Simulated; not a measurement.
Runs of the program on Ga. Symmetry: P2_1/m, No. 11, monoclinic system. The conventional cell has a = 2.778 Å, b = 3.282 Å, c = 4.210 Å, α = 90.00°, β = 108.61°, γ = 90.00°. Ga (site symmetry m) is surrounded by 8 Ga at 2.71 to 2.84 Å. This isn't the form of Ga at room conditions, which is orthorhombic.

```tsv
task	level	spin	cell	cutoff (eV)	points for each segment of the path	gap on the mesh (eV)	pressure (GPa)	relaxed volume (Å³/atom)
relaxation of cell and atoms	BLYP	off	relaxed	420	-	none	0.0	21.69
relaxation of cell and atoms	revPBE	off	relaxed	420	-	none	0.0	19.74
relaxation of cell and atoms	r2SCAN	off	relaxed	500	-	none	0.0	(a)
band structure	PBEsol	SOC, no magnetisation	as given	420	14	none	(b)	-
relaxation of cell and atoms	RPBE	off	relaxed	420	-	none	0.0	19.95
```

Alike in all rows: potentials or basis built-in PAW; k mesh 10 × 8 × 7; smearing fermi-dirac 0.05 eV.

Q: Fill in the values left out.

A: (a) 18.12; (b) -0.7.

Caveats: the PAW data sets come from PBE, with cores solved anew for the run's functional, which leaves a small shift of forces and pressure; the plane-wave basis is chosen anew once the cell has moved, so the energies of steps on either side of that aren't comparable (some runs); the volume moved by over 15 % (some runs).

A k mesh can miss the band edges, and rows without SOC leave out spin-orbit coupling on Ga.

A gap of «none» marks a metal or a gap under the smearing width.

Runs at the PBE level aren't shown here.

Wall-clock times with 2 atoms in the input: RPBE cell relaxation, 19 s; revPBE cell relaxation, 20 s; BLYP cell relaxation, 24 s; PBEsol band structure with spin-orbit coupling, 27 s; r2SCAN cell relaxation, 36 s. They ran on 2 threads of Arm Neoverse V2. The times give a sense of scale, and aren't a controlled comparison. The hosts were shared with other jobs. The program was a development build.
